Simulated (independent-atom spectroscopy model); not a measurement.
Calculated for a thin film: kinematic factor at the mean atomic weight, Rutherford cross section in the laboratory frame with L'Ecuyer screening, area = atoms × cross section. Energy loss, isotope splitting and nuclear resonances are left out, resolution is ideal, and atoms about as light as the ion give no peak. Conditions: 2 MeV ⁴He ions, scattering angle 170°.

Question: Which composition gives this spectrum?

```csv
energy (keV),relative intensity
1344,19.3
1557,82.0
1607,100.0
```

In this model the signal per atom, relative to the largest, is 0.386 for the peak at 1344, 0.820 for the peak at 1557, 1.00 for the peak at 1607.

A. Ca₂Cu₂Ge
B. Ca₂CuGe₂
C. CaCuGe
D. CaCu₂Ge₂

Answer: D. Assignments: 1344 Ca, 1557 Cu, 1607 Ge. Intensity over signal per atom gives Ca 19.3/0.386 ≈ 50, Cu 82.0/0.820 ≈ 100, Ge 100.0/1.00 ≈ 100, in the ratio 1 : 2 : 2.
